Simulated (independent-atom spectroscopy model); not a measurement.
# AlFe₂B₂: calculated X-ray and electron spectroscopy data

Density 5.799 g/cm³ (from a cell in the Crystallography Open Database); formula mass 160 g/mol; mass fractions Al 16.8 %, Fe 69.7 %, B 13.5 %.

**Photoelectron survey.** Peak areas are calculated for a homogeneous solid (computed cross sections, dipole angular factors, TPP-2M paths, tabulated binding energies of the elements, no chemical shifts). The TPP-2M gap parameter is set to 0, which shortens the paths if the solid is an insulator. At this photon energy non-dipole terms are ignored and TPP-2M is extrapolated. Listed are full shells bound by more than 14 eV, with kinetic energy above 150 eV and area above 1 % of the strongest (a doublet is listed only if both partners pass the cuts on binding and kinetic energy, and then whole if its stronger partner passes 1 %); Auger lines and the 2s levels of N, O and F are left out, and shallow levels are bands in real solids.

Conditions: photon energy 5414.7 eV, 45° between source and analyser.

```csv
binding energy (eV),assignment,relative intensity
52.7,Fe 3p,16.4
72.6,Al 2p,1.3
91.3,Fe 3s,16.3
117.8,Al 2s,4.8
188.0,B 1s,3.1
706.8,Fe 2p3/2,76.8
719.9,Fe 2p1/2,40.9
844.6,Fe 2s,100.0
1559.0,Al 1s,62.3
```

**X-ray optical constants.** Calculated from Henke scattering factors for independent atoms, n = 1 − δ + iβ; rough below about 100 eV and near edges. The attenuation length counts photoabsorption alone, and no critical angle is given where β exceeds 0.3 δ.

```
hν (eV)          δ          β  attenuation length (μm)  critical angle (°)
     52  5.124e-02  3.598e-02                   0.0527                   –
  392.4  5.394e-03  1.443e-03                    0.174                5.95
  524.9  2.903e-03  5.431e-04                    0.346                4.37
   1740  3.642e-04  7.169e-05                    0.791                1.55
 2984.3  1.264e-04  1.002e-05                     3.30               0.911
   3940  7.178e-05  3.542e-06                     7.07               0.686
   5210  4.041e-05  1.235e-06                     15.3               0.515
   6080  2.921e-05  6.884e-07                     23.6               0.438
 6930.3  2.144e-05  4.195e-07                     33.9               0.375
22162.9  2.313e-06  3.418e-08                      130               0.123
```

The total electron density is 1.63 per Å³.

**Electron-excited X-ray lines.** Calculated thin-foil intensities (RBEB ionisation, xraylib yields and rates) for an ideal detector. Only a fixed set of main lines is modelled (Kα, Kβ; from Sc Lℓ, Lη, Lα, Lβ1-4,6,15, Lγ1-3; from Gd Mα and Mβ, which are rough), and Siegbahn partners within 80 eV are merged at their weighted mean. Lines under 0.5 % are left out.

Conditions: 200 keV beam, spectrum up to 20 keV.

```
energy (keV)  assignment  relative intensity
       0.183     B Kα1,2                29.6
       0.615       Fe Lℓ                 7.8
       0.628       Fe Lη                 2.1
       0.704    Fe Lα1,2                73.5
       0.718      Fe Lβ1                21.0
       0.792    Fe Lβ3,4                 4.2
       1.487    Al Kα1,2                40.1
       1.554    Al Kβ1,3                0.53
       6.400    Fe Kα1,2               100.0
       7.058    Fe Kβ1,3                13.4
```

**Electron mean free paths.** Calculated: TPP-2M for λ, Dirac partial waves of free atoms for elastic scattering, and the effective attenuation length L = λ(1 − 0.738 ω), ω being the single-scattering albedo. The TPP-2M gap parameter is set to 0, which shortens the paths if the solid is an insulator. Both formulas are extrapolated above 2 keV.

TPP-2M valence count per formula unit: 25; free-electron plasmon energy 27.4 eV.

```csv
energy (eV),inelastic λ (nm),elastic (nm),transport (nm),albedo,attenuation length (nm)
200,0.645,0.296,0.866,0.427,0.442
417,0.993,0.456,1.92,0.341,0.744
700,1.42,0.632,3.67,0.279,1.13
1200,2.13,0.901,7.75,0.215,1.79
2000,3.17,1.27,16.3,0.162,2.79
2130,3.33,1.33,18.0,0.156,2.95
5000,6.68,2.47,68.0,0.089,6.24
8000,9.89,3.57,147,0.063,9.43
```
